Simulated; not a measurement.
K$_{4}$BeP$_{2}$: levels and charges under dearer methods

A database entry relaxed whole under PBEsol at zero pressure (R-3m, No. 166):

```yaml
crystal:
  lattice:
    - [2.75431, 1.59020, 8.33275]
    - [-2.75431, 1.59020, 8.33275]
    - [0.00000, -3.18040, 8.33275]
  atoms:
    - { symbol: K, position: [0.37709, 0.37709, 0.37709] }
    - { symbol: K, position: [0.62291, 0.62291, 0.62291] }
    - { symbol: K, position: [0.20863, 0.20863, 0.20863] }
    - { symbol: K, position: [0.79137, 0.79137, 0.79137] }
    - { symbol: Be, position: [0.00000, 0.00000, 0.00000] }
    - { symbol: P, position: [0.07955, 0.07955, 0.07955] }
    - { symbol: P, position: [0.92045, 0.92045, 0.92045] }
```

Its volume is 31.28 Å³ an atom, -3.3 % against the entry's 32.36, a cell as deposited in COD (1990).

Single points on this cell with plane-wave PAW DFT (hybrids 420 eV; fermi-dirac occupations of width 0.020 eV; no moments): HSE06 on a 4×4×4 Γ-centred mesh; PBE0 on a 4×4×4 Γ-centred mesh. A PBEsol run on the same cell placed the band edges, to judge whether these meshes hold them.

Task: How do gap, pressure and charges move from level to level?

Result: The runs give:

| level | gap (eV), or kind | pressure (GPa) | Bader charge of K (e) | Bader charge of Be (e) | Bader charge of P (e) |
| --- | --- | --- | --- | --- | --- |
| HSE06 | 1.91 | 0.5 | +0.75 | +1.48 | -2.24 |
| PBE0 | 2.57 | 0.5 | +0.75 | +1.49 | -2.24 |

PBE0 keeps its exact exchange at long range, where HSE06 screens it, and its gap is wider by 0.66 eV on their common mesh.

Caveats: the relaxation kept the start's symmetry; HSE06 is read on its mesh and at the zone's corners, PBE0 on its mesh alone; hybrid pressures are good to a few tenths of a GPa; pressure is positive in compression.

Cost: 4 timed runs behind this (inputs of 7 atoms) took 13 s to 2.9 min of wall time each, on 2 threads of AMD EPYC 9R45 (Zen 5). Launch command: `dft run input.yaml --threads 2 --pin off --max-ram 5632MiB --backend cpu --events-out ev --progress --plain --runs-dir out`. The hosts were shared with other jobs. The program was a development build.
